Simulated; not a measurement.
## Ideal shear of a crystal plane in Al2O3

Method: DFT r2SCAN, scalar-relativistic, plane waves, PAW. Settings: plane waves to 500 eV, k-mesh 9×9×2 (Γ-centred), Gaussian smearing 0.05 eV. No spin polarisation. Energies are free energies at this smearing, counted from the undisturbed cell; pressure is positive in compression.

The starting cell (relaxed at this level; this form isn't the usual structure):

```yaml
crystal:
  lattice:
    - [-1.50139, -2.60048, 0.00000]
    - [1.50139, -2.60048, 0.00000]
    - [0.00000, 0.00000, 17.34009]
  atoms:
    - { symbol: Al, position: [0.00000, 0.00000, 0.55750] }
    - { symbol: Al, position: [0.33333, 0.33333, 0.89083] }
    - { symbol: Al, position: [0.66667, 0.66667, 0.22417] }
    - { symbol: Al, position: [0.00000, 0.00000, 0.05723] }
    - { symbol: Al, position: [0.33333, 0.33333, 0.39056] }
    - { symbol: Al, position: [0.66667, 0.66667, 0.72390] }
    - { symbol: O, position: [0.00000, 0.00000, 0.72250] }
    - { symbol: O, position: [0.33333, 0.33333, 0.05583] }
    - { symbol: O, position: [0.66667, 0.66667, 0.38917] }
    - { symbol: O, position: [0.00000, 0.00000, 0.16842] }
    - { symbol: O, position: [0.33333, 0.33333, 0.50175] }
    - { symbol: O, position: [0.66667, 0.66667, 0.83508] }
    - { symbol: O, position: [0.00000, 0.00000, 0.94410] }
    - { symbol: O, position: [0.33333, 0.33333, 0.27743] }
    - { symbol: O, position: [0.66667, 0.66667, 0.61077] }
```

The cut lies on the cell's a–b face, a (0 0 -1) plane (indices in the standard cell, whose axes needn't be the Cartesian ones shown) of area 7.81 Å², between layers 1.94 Å apart. Vector c is tilted by f times 1·a + 0·b (length 3.003 Å) with the atoms' Cartesian places fixed: one unrelaxed fault a cell. The traction is dγ/du, the slope of γ against the slip u in Å. Some rows repeat others by symmetry and weren't run.

```
     f  γ (mJ/m²) traction (GPa)
0.0000          0             0.0
0.1000        296            19.4
0.2000       1123            34.5
0.3000       2258            38.7
0.4000       3280            26.4
0.5000       3699             0.0
0.6000       3280           -26.4
0.7000       2258           -38.7
0.8000       1123           -34.5
0.9000        296           -19.4
```

Q: Read off the first barrier and the stress needed to climb it, and compare with Frenkel's sinusoid.

A: The first sampled maximum lies at f = 0.500, a slip of 1.50 Å, with γ ≈ 3699 mJ/m², which stands in for the unstable fault energy γ_us, and the steepest sampled slope before it is 38.7 GPa. A sinusoid γ = γ_us sin²(πu/λ) with its maximum there has λ = 3.00 Å and a largest slope πγ_us/λ = 38.7 GPa (1 mJ/m² per Å = 0.01 GPa). The stand-in is too high: the stress and forces give a traction of 38.2 GPa across the line at this point, so it is no saddle, and slip that bends off the line crosses lower.

Q: Is there a metastable fault on this line?

A: Apart from points where γ returns to about zero, no local minimum shows among the samples, so at this sampling the line offers no fault for a dislocation to split on; a fault can still lie off the line.

The cut is rigid; relaxing the faces lowers these energies and usually the stresses.

Cost: 6 runs of about 7.8 core-minutes in all, on Intel Xeon Platinum 8259CL (Skylake/Cascade Lake) (shared hosts).